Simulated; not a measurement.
# CoO (P3m1): a series of runs

Runs on CoO. Level: PBEsol. Tasks: single point, equation of state.

Everything below comes from runs of the program. Logs are shortened: lines on timing, memory, paths and dates and some standing lists are left out, and cuts for length are marked.

## Step 1: The structure

Symmetry: P6_3mc, No. 186, hexagonal system. The conventional cell has a = 3.198 Å, b = 3.198 Å, c = 5.229 Å, α = 90.00°, β = 90.00°, γ = 120.00°. Co (site symmetry 3m) is surrounded by 4 O at 1.93 to 1.97 Å. Around O (site symmetry 3m) lie 4 Co at 1.93 to 1.97 Å.

Measurements of this composition are mostly on another form, of space group No. 225.

## Step 2: Single point, PBEsol, collinear spin, ferromagnetic start, 10.88 Å³/atom (volume scaled by 0.94)

Input file input.yaml:

```yaml
crystal:
  lattice:
    - [3.1323693509, 0.0, 0.0]
    - [-1.5661846755, 2.712711432, 0.0]
    - [0.0, 0.0, 5.1219713984]
  atoms:
    - { symbol: Co, position: [0.3333333333, 0.6666666667, 0.50336241], spin: 2.0 }
    - { symbol: Co, position: [0.0, 0.0, 0.00347414], spin: 2.0 }
    - { symbol: O, position: [0.3333333333, 0.6666666667, 0.8715556] }
    - { symbol: O, position: [0.0, 0.0, 0.37160885] }
kpoints:
  mp_grid: { grid: [10, 10, 5] }
scf:
  occupations: { method: fermi_dirac, width: 0.05 }
hamiltonian:
  xc: pbesol
  pseudopotentials: { kind: all_electron, lapw: { basis_error: 0.002 } }
magnetization:
  spin_polarized: true
output:
  forces: true
  stress: true
  eigenvalues: true
```

Potentials or basis: all-electron LAPW, scalar-relativistic.

Launch:

```bash
> dft run input.yaml --threads 4 --pin off --max-ram 12288MiB --backend cpu --events-out ev --progress --plain --runs-dir out
```

Log:

```text
Warning: RAYON_NUM_THREADS=4 ignored (pool sized by the plan → 4); use --threads N
LAPW: plane waves up to 10.655 Å⁻¹, error target 2.0e-3 eV per atom; small_component_spin mean_spin; O in spheres of 0.846 Å, 8 of its electrons in bands, Dirac shells []; Co in spheres of 1.039 Å, 17 of its electrons in bands, Dirac shells [] (how accurate: hamiltonian.pseudopotentials.lapw.basis_error, Limitations)
Engine: dft, x86_64-unknown-linux-gnu
Pseudopotentials: kind: all_electron
Pseudopotential: Co, LAPW, valence charge 17, lapw/all_electron/scalar/gaussian/Co, Koelling and Harmon's equation, gaussian nucleus
Pseudopotential: O, LAPW, valence charge 8, lapw/all_electron/scalar/gaussian/O, Koelling and Harmon's equation, gaussian nucleus
Functional definition: PBEsol
  exchange = pbesol_x
  correlation = pbesol_c
Crystal: 4 atoms, lattice volume = 43.522 Å³
Basis set: ecut = 432.5425182894684 eV, 893 PW (Γ), exchange–correlation at level 2
Bands: 33, of which v1, the nominal top of the filled ones, is band 25 counted from 1 (24 counted from 0)
Symmetry: 6 space group operations
Space group: P3m1 (ITA 156), of the structure as read, at distance tolerance 3.5e-5 Å
Magnetic group: BNS 156.49 (UNI 1279), of the structure as read, at distance tolerance 3.5e-5 Å
k-points: 58 of 500 (time reversal used)
Non-local potential: Co, projectors of the file, none
Non-local potential: O, projectors of the file, none
Initial density: superposition of atomic densities (chi_scale 0.1, normalization cell, long waves kept (reshape's long-wave potential 0.00 eV rms))
Starting moments: Σ|m| = 4 μB on 2 of 4 sites
Initial wavefunctions: plane waves of lowest kinetic energy (no species holds an atomic orbital)
Functional: x = pbesol(κ = 0.804, μ = 0.12345679012345678), c = pbesol(β = 0.046)
iter 1 solved again at ethr=9.27e-3 eV; its pass at ethr=1.00e-1 eV (dr2=4.64e0 eV) is discarded
SCF iter   1: F=—  HF=-79851.709370 eV  |F-HF|=—  |Δ(HF+E_count)|=         —  Δρ=6.74e-2 (↑6.74e-2 ↓5.97e-2)  dr2=4.64e0  dr2_m=7.05e-1  M=5.999 μB ∫|m|=6.003 μB  β_m=0.30  ethr=9.27e-3  ⟨swp⟩=2.0  Hψ=24745  notcnv=0
Mixer restart at iter 1: flushing history
preconditioner: auto → Kerker (q_TF=auto, 2.792 Å⁻¹)  [metal: Δε(μ)=0.001 eV  Ē_g=11.886 eV  σ=0.050 eV  W_gap=0.00  n_scr=22 (ndim 8)  ℏωp=30.8 eV  f_vac=0.000  D(μ)=6.08/eV (n_scr^D=98)]
spin=Collinear: Kerker preconditioning applied to the charge; magnetization (m = ρ↑ − ρ↓) channel mixes plain (no charge-response kernel on spin).
SCF iter   2: F=—  HF=-79849.966054 eV  |F-HF|=—  |Δ(HF+E_count)|=    1.74e0  Δρ=3.68e-2 (↑3.68e-2 ↓2.50e-2)  dr2=1.15e0  dr2_m=1.93e-1  M=5.673 μB ∫|m|=5.675 μB  β_m=0.42  ethr=9.27e-3  ⟨swp⟩=2.0  Hψ=11484  notcnv=0
SCF iter   3: F=—  HF=-79849.794202 eV  |F-HF|=—  |Δ(HF+E_count)|=   1.72e-1  Δρ=1.78e-2 (↑1.78e-2 ↓1.25e-2)  dr2=3.89e-1  dr2_m=2.90e-2  M=5.581 μB ∫|m|=5.586 μB  β_m=0.49  ethr=2.31e-3  ⟨swp⟩=2.0  Hψ=11717  notcnv=0
SCF iter   4: F=—  HF=-79849.747903 eV  |F-HF|=—  |Δ(HF+E_count)|=         —  Δρ=9.56e-3 (↑5.98e-3 ↓9.56e-3)  dr2=9.02e-2  dr2_m=9.06e-3  M=5.364 μB ∫|m|=5.371 μB  β_m=0.50  ethr=7.78e-4  ⟨swp⟩=2.0  Hψ=11716  notcnv=0
[... 15 lines left out ...]
SCF iter  16: F=—  HF=-79850.336390 eV  |F-HF|=—  |Δ(HF+E_count)|=   3.62e-1  Δρ=3.02e-2 (↑3.02e-2 ↓3.00e-2)  dr2=2.78e0  dr2_m=6.94e-2  M=0.724 μB ∫|m|=4.527 μB  β_m=0.45  ethr=1.00e-4  ⟨swp⟩=3.0  Hψ=13886  notcnv=0  recentre
SCF iter  17: F=—  HF=-79849.924110 eV  |F-HF|=—  |Δ(HF+E_count)|=   4.12e-1  Δρ=7.34e-3 (↑7.34e-3 ↓6.36e-3)  dr2=2.84e-2  dr2_m=1.57e-2  M=0.022 μB ∫|m|=4.578 μB  β_m=0.50  ethr=1.00e-4  ⟨swp⟩=3.0  Hψ=13749  notcnv=0
SCF iter  18: F=—  HF=-79849.919846 eV  |F-HF|=—  |Δ(HF+E_count)|=   4.26e-3  Δρ=1.87e-3 (↑8.28e-4 ↓1.87e-3)  dr2=6.16e-3  dr2_m=2.13e-4  M=-0.031 μB ∫|m|=4.650 μB  β_m=0.50  ethr=5.69e-5  ⟨swp⟩=2.1  Hψ=10966  notcnv=0
SCF iter  19: F=—  HF=-79849.919792 eV  |F-HF|=—  |Δ(HF+E_count)|=   5.38e-5  Δρ=9.37e-4 (↑6.31e-4 ↓9.37e-4)  dr2=2.32e-3  dr2_m=5.91e-5  M=-0.022 μB ∫|m|=4.646 μB  β_m=0.68  ethr=1.23e-5  ⟨swp⟩=2.0  Hψ=10846  notcnv=0
SCF iter  20: F=—  HF=-79849.919714 eV  |F-HF|=—  |Δ(HF+E_count)|=   7.77e-5  Δρ=3.66e-4 (↑2.40e-4 ↓3.66e-4)  dr2=1.52e-4  dr2_m=1.87e-5  M=-0.008 μB ∫|m|=4.649 μB  β_m=0.84  ethr=4.64e-6  ⟨swp⟩=2.0  Hψ=10846  notcnv=0
SCF iter  21: F=—  HF=-79849.919763 eV  |F-HF|=—  |Δ(HF+E_count)|=   4.84e-5  Δρ=2.97e-4 (↑2.97e-4 ↓2.62e-4)  dr2=2.60e-5  dr2_m=2.78e-5  M=-0.007 μB ∫|m|=4.653 μB  β_m=0.87  ethr=3.03e-7  ⟨swp⟩=2.2  Hψ=10876  notcnv=0
SCF iter  22: F=—  HF=-79849.919759 eV  |F-HF|=—  |Δ(HF+E_count)|=   4.12e-6  Δρ=5.36e-5 (↑5.26e-5 ↓5.36e-5)  dr2=9.00e-6  dr2_m=1.91e-7  M=-0.004 μB ∫|m|=4.651 μB  β_m=0.94  ethr=5.21e-8  ⟨swp⟩=2.7  Hψ=11088  notcnv=0
SCF iter  23: F=—  HF=-79849.919761 eV  |F-HF|=—  |Δ(HF+E_count)|=   1.90e-6  Δρ=3.93e-5 (↑3.93e-5 ↓2.27e-5)  dr2=1.99e-6  dr2_m=1.11e-7  M=-0.003 μB ∫|m|=4.652 μB  β_m=0.83  ethr=1.80e-8  ⟨swp⟩=2.0  Hψ=10846  notcnv=0
SCF iter  24: F=—  HF=-79849.919760 eV  |F-HF|=—  |Δ(HF+E_count)|=   1.04e-7  Δρ=1.02e-5 (↑1.02e-5 ↓8.13e-6)  dr2=1.58e-7  dr2_m=1.56e-8  M=-0.002 μB ∫|m|=4.652 μB  β_m=0.91  ethr=3.99e-9  ⟨swp⟩=2.9  Hψ=11012  notcnv=0
SCF iter  25: F=—  HF=-79849.919760 eV  |F-HF|=—  |Δ(HF+E_count)|=   1.62e-8  Δρ=3.97e-6 (↑3.38e-6 ↓3.97e-6)  dr2=4.67e-8  dr2_m=7.50e-10  M=-0.002 μB ∫|m|=4.652 μB  β_m=0.84  ethr=3.17e-10  ⟨swp⟩=2.0  Hψ=10848  notcnv=0
SCF iter  26: F=—  HF=-79849.919760 eV  |F-HF|=—  |Δ(HF+E_count)|=   1.32e-9  Δρ=3.24e-6 (↑3.00e-6 ↓3.24e-6)  dr2=2.30e-8  dr2_m=1.30e-9  M=-0.002 μB ∫|m|=4.652 μB  β_m=0.71  ethr=9.33e-11  ⟨swp⟩=2.9  Hψ=11004  notcnv=0
SCF iter  27: F=—  HF=-79849.919760 eV  |F-HF|=—  |Δ(HF+E_count)|=   1.70e-9  Δρ=2.19e-6 (↑1.45e-6 ↓2.19e-6)  dr2=8.09e-9  dr2_m=4.74e-10  M=-0.002 μB ∫|m|=4.652 μB  β_m=0.67  ethr=4.59e-11  ⟨swp⟩=2.0  Hψ=10846  notcnv=0
SCF iter  28: F=-79849.919760 eV  HF=-79849.919760 eV  |F-HF|=1.60e-8  |Δ(HF+E_count)|=   1.11e-9  Δρ=1.93e-6 (↑1.93e-6 ↓1.41e-6)  dr2=8.87e-9  dr2_m=3.22e-10  M=-0.002 μB ∫|m|=4.652 μB  ethr=1.62e-11  ⟨swp⟩=2.0  Hψ=10846  notcnv=0
SCF 1 converged in 28 iterations: F = -79849.919760 eV  dr2 = 8.87e-9
WARN: the starting moments were not kept: 1 of 2 ended reversed and 1 kept their direction, counting a site from 0.1 μB. The largest reversed, site 1 (counted from 0, in the order of the report's site_moments_mub), started with +2.0 μB and closes at -2.1e0 μB in its sphere. The net magnetisation is 2.1e-3 μB in size, at most 0.1 of the 4 μB that the starting moments add up to as vectors. The SCF closed on another magnetic arrangement than the starting moments describe; that does not show which of the two is lower. To try another start: change the starting moments (crystal.atoms[].spin, magnetization.per_species, magnetization.initial_magnetization, or on a non-collinear deck that types none of these the spinor_matrix: blocks that start its atoms; where the total moment is fixed, keep their sum and leave initial_magnetization as it is; typed ones take the place of any that the run laid by itself, positive ones on a crystal's lanthanoids without a Hubbard term where scf.initial_density.shell_occupations: [] is typed); see also scf.mixing.spin_hold.
SCF converged after 28 iterations
Magnetization: -0.0021 μB (24.9989 up, 25.0011 down)
Absolute magnetization: 4.6520 μB (∫|ρ↑−ρ↓|)
Spin contamination: 2.1626 ħ² per cell (⟨S²⟩ above its minimum at these occupations)
Per-site moments (μB) at R_I (Å): [(2.080138438888506, 1.039408703299706), (-2.081646273924477, 1.039408703299706), (-0.14190544155345242, 0.8461667239813088), (0.14141559802513637, 0.8461667239813088)]
Free energy (F): -79849.919760 eV
Harris-Foulkes:  -79849.919760 eV  (|F-HF|=1.60e-8)
Internal energy: -79849.880279 eV  (E = F + TS)
E sigma→0 (E₀):  -79849.900020 eV
Entropy (-TS):   -0.039481 eV (-9.870 meV/atom)
Fermi energy:    12.169418 eV
--- Per-component energies (eV) ---
  E_band       = -2669.459275
  E_kinetic    = 80957.831273
  E_xc         = -3632.017324
  E_electrostatic = -157175.694228  (all electrons and nuclei)
  E_smearing   = -0.039481  (= −TS)
  E_closure    = 0.000000  (closes the sum)
  E_atoms      = -79818.917895  (free atoms, spherical and without spin; not in F)
  Σ components = -79849.919760   (vs F -79849.919760, Δ=0.00e0)
  Basis errors (estimates in eV, not in F): energy 9.5e-4 per atom: plane waves 8.2e-4 (5.0e-4 summed), levels above the bands 1.9e-92, relativity 7.8e-8, radial functions 1.3e-4, core shells 2.5e-7; eigenvalues (radial functions only) 8.5e-6; not estimated: angular momenta, meshes, grids; target (lapw.basis_error) 2.0e-3; muffin-tin radii O 0.846 Å, Co 1.039 Å
--- Forces (eV/Å), atoms counted from 1 ---
  atom   1  Co    -0.00000000    -0.00000000     0.04841944
  atom   2  Co     0.00000000     0.00000000     0.04409084
  atom   3  O     -0.00000000     0.00000000    -0.04635340
  atom   4  O      0.00000000     0.00000000    -0.04615514
  max |Σ_I F_I| component: 1.74e-6 eV/Å
--- Stress (GPa, compression-positive) ---
       -3.944911      -0.000000      -0.000000
       -0.000000      -3.944911       0.000000
       -0.000000       0.000000      -0.032533
  P = ⅓ Tr σ = -2.6408 GPa (-26.408 kbar)
--- Band table (eV; the first three rows and the last of 116) ---
  k-point 0 ↑: bands = ["-493.5882", "-493.4506", "-84.0378", "-81.5496", "-47.6513", "-47.3666", "-47.3666", "-45.1334", "-44.9852", "-44.9852", "-8.2608", "-7.4774", "4.6499", "5.8639", "5.8639", "5.8745", "6.6987", "6.6987", "9.9016", "9.9016", "10.4590", "11.1910", "11.1910", "12.2545", "12.2545", "12.3634", "13.8048", "14.2118", "14.2118", "17.8694", "19.5706", "26.2243", "26.2243"]
  k-point 1 ↑: bands = ["-493.5882", "-493.4506", "-84.0378", "-81.5496", "-47.6512", "-47.3666", "-47.3666", "-45.1334", "-44.9852", "-44.9852", "-8.1965", "-7.5452", "4.6830", "5.6889", "5.8663", "5.8663", "6.6757", "6.6757", "9.9400", "9.9400", "10.6214", "11.2089", "11.2089", "12.2708", "12.2708", "12.6758", "13.8818", "14.1565", "14.1565", "17.0596", "20.3484", "25.2079", "26.1851"]
  k-point 2 ↑: bands = ["-493.5882", "-493.4506", "-84.0378", "-81.5496", "-47.6512", "-47.3666", "-47.3666", "-45.1335", "-44.9853", "-44.9853", "-8.0448", "-7.7024", "4.8114", "5.3269", "5.8705", "5.8705", "6.6385", "6.6385", "10.0045", "10.0045", "10.9196", "11.2298", "11.2298", "12.3090", "12.3090", "13.0242", "14.0603", "14.0603", "14.4734", "15.7595", "21.6776", "23.3307", "26.1898"]
  k-point 57 ↓: bands = ["-493.5855", "-493.4537", "-84.0377", "-81.5480", "-47.6512", "-47.3845", "-47.3795", "-45.1300", "-45.0055", "-44.9996", "-7.4810", "-7.2199", "5.0894", "5.1925", "5.5168", "5.8251", "6.5412", "6.8516", "9.2838", "10.0378", "10.4678", "10.6259", "10.8944", "11.3310", "11.8286", "12.2062", "12.9471", "13.1577", "19.0860", "19.5512", "20.5055", "20.8084", "22.0408"]
```

Wall time 90 s (4 threads of Intel Xeon at 2.70GHz, shared host); peak memory 0.77 GiB.

What came out:

```yaml
Free_energy: -79849.9198 eV
Pressure: -2.6 GPa
Largest_force: 0.048 eV/Å
Band_gap_on_the_k_mesh: none (metal or under the smearing width)
Net_moment: 0.00 μB per cell
Absolute_moment: 4.65 μB per cell
Site_moments: Co +2.08, -2.08; O -0.14, +0.14 μB
```

Caveat: semilocal functionals often make such compounds metallic where correlation or magnetic order opens a gap, which also shifts bond lengths; the starting moments weren't kept.

## Step 3: Single point, PBEsol, collinear spin, ferromagnetic start, 11.11 Å³/atom (volume scaled by 0.96)

Edit input.yaml of step 2 so:

```diff
@@ -2,5 +2,5 @@
   lattice:
-    - [3.1323693509, 0.0, 0.0]
-    - [-1.5661846755, 2.712711432, 0.0]
-    - [0.0, 0.0, 5.1219713984]
+    - [3.1544290168, 0.0, 0.0]
+    - [-1.5772145085, 2.731815663, 0.0]
+    - [0.0, 0.0, 5.158042808]
   atoms:
```

Potentials or basis: all-electron LAPW, scalar-relativistic.

Launch:

```bash
> dft run input.yaml --threads 4 --pin off --max-ram 12288MiB --backend cpu --events-out ev --progress --plain --runs-dir out
```

Run time: 98 s. Hardware: 4 threads of Intel Xeon at 2.70GHz, shared host; peak memory 0.76 GiB.

Results (log left out):

```yaml
Free_energy: -79849.8969 eV
Pressure: -5.2 GPa
Largest_force: 0.085 eV/Å
Band_gap_on_the_k_mesh: none (metal or under the smearing width)
Net_moment: 0.00 μB per cell
Absolute_moment: 4.78 μB per cell
Site_moments: Co +2.14, -2.14; O -0.15, +0.15 μB
```

Caveat: semilocal functionals often make such compounds metallic where correlation or magnetic order opens a gap, which also shifts bond lengths; the starting moments weren't kept.

## Step 4: Single point, PBEsol, collinear spin, ferromagnetic start, 11.34 Å³/atom (volume scaled by 0.98)

Edit input.yaml of step 3 so:

```diff
@@ -2,5 +2,5 @@
   lattice:
-    - [3.1544290168, 0.0, 0.0]
-    - [-1.5772145085, 2.731815663, 0.0]
-    - [0.0, 0.0, 5.158042808]
+    - [3.1761843872, 0.0, 0.0]
+    - [-1.5880921936, 2.7506563664, 0.0]
+    - [0.0, 0.0, 5.1936166411]
   atoms:
```

Launch:

```bash
> dft run input.yaml --threads 4 --pin off --max-ram 12288MiB --backend cpu --events-out ev --progress --plain --runs-dir out
```

Wall time 97 s (4 threads of Intel Xeon at 2.70GHz, shared host); peak memory 0.76 GiB.

It converged, with:

```yaml
Free_energy: -79849.8600 eV
Pressure: -7.5 GPa
Largest_force: 0.110 eV/Å
Band_gap_on_the_k_mesh: none (metal or under the smearing width)
Net_moment: 0.00 μB per cell
Absolute_moment: 4.89 μB per cell
Site_moments: Co +2.18, -2.18; O -0.16, +0.15 μB
```

Caveat: semilocal functionals often make such compounds metallic where correlation or magnetic order opens a gap, which also shifts bond lengths; the starting moments weren't kept.

## Step 5: Single point, PBEsol, collinear spin, ferromagnetic start, 11.58 Å³/atom

Edit input.yaml of step 4 so:

```diff
@@ -2,5 +2,5 @@
   lattice:
-    - [3.1761843872, 0.0, 0.0]
-    - [-1.5880921936, 2.7506563664, 0.0]
-    - [0.0, 0.0, 5.1936166411]
+    - [3.1976457435, 0.0, 0.0]
+    - [-1.5988228718, 2.7692424462, 0.0]
+    - [0.0, 0.0, 5.22870971]
   atoms:
```

Launch:

```bash
> dft run input.yaml --threads 4 --pin off --max-ram 12288MiB --backend cpu --events-out ev --progress --plain --runs-dir out
```

Run time: 1.7 min. Hardware: 4 threads of Intel Xeon at 2.70GHz, shared host; peak memory 0.77 GiB.

Results (log left out):

```yaml
Free_energy: -79849.8104 eV
Pressure: -9.6 GPa
Largest_force: 0.125 eV/Å
Band_gap_on_the_k_mesh: none (metal or under the smearing width)
Net_moment: 0.00 μB per cell
Absolute_moment: 4.99 μB per cell
Site_moments: Co +2.22, -2.22; O -0.16, +0.16 μB
```

Caveat: semilocal functionals often make such compounds metallic where correlation or magnetic order opens a gap, which also shifts bond lengths; the starting moments weren't kept.

## Step 6: Single point, PBEsol, collinear spin, ferromagnetic start, 11.81 Å³/atom (volume scaled by 1.02)

Edit input.yaml of step 5 so:

```diff
@@ -2,5 +2,5 @@
   lattice:
-    - [3.1976457435, 0.0, 0.0]
-    - [-1.5988228718, 2.7692424462, 0.0]
-    - [0.0, 0.0, 5.22870971]
+    - [3.2188228225, 0.0, 0.0]
+    - [-1.6094114113, 2.7875823346, 0.0]
+    - [0.0, 0.0, 5.2633379358]
   atoms:
```

Potentials or basis: all-electron LAPW, scalar-relativistic.

Launch:

```bash
> dft run input.yaml --threads 4 --pin off --max-ram 12288MiB --backend cpu --events-out ev --progress --plain --runs-dir out
```

Run time: 99 s. Hardware: 4 threads of Intel Xeon at 2.70GHz, shared host; peak memory 0.76 GiB.

The run converged. Its results:

* Free energy: -79849.7490 eV
* Pressure: -11.6 GPa
* Largest force: 0.131 eV/Å
* Band gap on the k mesh: none (metal or under the smearing width)
* Net moment: 0.00 μB per cell
* Absolute moment: 5.06 μB per cell
* Site moments: Co +2.26, -2.26; O -0.16, +0.16 μB

Caveat: semilocal functionals often make such compounds metallic where correlation or magnetic order opens a gap, which also shifts bond lengths; the starting moments weren't kept.

## Step 7: Single point, PBEsol, collinear spin, ferromagnetic start, 12.04 Å³/atom (volume scaled by 1.04)

Edit input.yaml of step 6 so:

```diff
@@ -2,5 +2,5 @@
   lattice:
-    - [3.2188228225, 0.0, 0.0]
-    - [-1.6094114113, 2.7875823346, 0.0]
-    - [0.0, 0.0, 5.2633379358]
+    - [3.2397248551, 0.0, 0.0]
+    - [-1.6198624276, 2.8056840258, 0.0]
+    - [0.0, 0.0, 5.2975164125]
   atoms:
```

Launch:

```bash
> dft run input.yaml --threads 4 --pin off --max-ram 12288MiB --backend cpu --events-out ev --progress --plain --runs-dir out
```

Run time: 1.7 min. Hardware: 4 threads of Intel Xeon at 2.70GHz, shared host; peak memory 0.76 GiB.

Results (log left out):

- Free energy: -79849.6771 eV
- Pressure: -13.3 GPa
- Largest force: 0.130 eV/Å
- Net moment: 0.00 μB per cell
- Absolute moment: 5.12 μB per cell
- Site moments: Co +2.28, -2.28; O -0.16, +0.16 μB

Caveat: the starting moments weren't kept.

## Step 8: Single point, PBEsol, collinear spin, ferromagnetic start, 12.27 Å³/atom (volume scaled by 1.06)

Edit input.yaml of step 7 so:

```diff
@@ -2,5 +2,5 @@
   lattice:
-    - [3.2397248551, 0.0, 0.0]
-    - [-1.6198624276, 2.8056840258, 0.0]
-    - [0.0, 0.0, 5.2975164125]
+    - [3.2603606016, 0.0, 0.0]
+    - [-1.6301803009, 2.8235551065, 0.0]
+    - [0.0, 0.0, 5.331259465]
   atoms:
```

Launch:

```bash
> dft run input.yaml --threads 4 --pin off --max-ram 12288MiB --backend cpu --events-out ev --progress --plain --runs-dir out
```

Wall time 97 s (4 threads of Intel Xeon at 2.70GHz, shared host); peak memory 0.75 GiB.

It converged, with:

| Item | Value |
| --- | --- |
| Free energy | -79849.5954 eV |
| Pressure | -14.9 GPa |
| Largest force | 0.126 eV/Å |
| Band gap on the k mesh | none (metal or under the smearing width) |
| Net moment | 0.00 μB per cell |
| Absolute moment | 5.16 μB per cell |
| Site moments | Co +2.31, -2.31; O -0.16, +0.16 μB |

Caveat: semilocal functionals often make such compounds metallic where correlation or magnetic order opens a gap, which also shifts bond lengths; the starting moments weren't kept.

## Step 9: Equation of state, PBEsol, collinear spin, ferromagnetic start

Potentials or basis: all-electron LAPW, scalar-relativistic.

No new run: the results of the series are fitted here.

Results:

| Quantity | Value |
| --- | --- |
| Equilibrium volume | 10.66 Å³/atom (rough: see the caveat) |
| Bulk modulus at fixed shape and positions | 134 GPa (rough) |

Energy against volume, from the lowest point:
```tsv
volume (Å³/atom)	energy (meV/atom)
10.881	0.00
11.112	5.71
11.344	14.93
11.575	27.35
11.807	42.68
12.038	60.66
12.270	81.10
```

Caveat: the minimum lies near or beyond the end of the volumes run; the cell was scaled at fixed shape and fractional positions, which overstates the stiffness of a crystal with free parameters, most of all of layers and chains; the starting moments weren't kept.
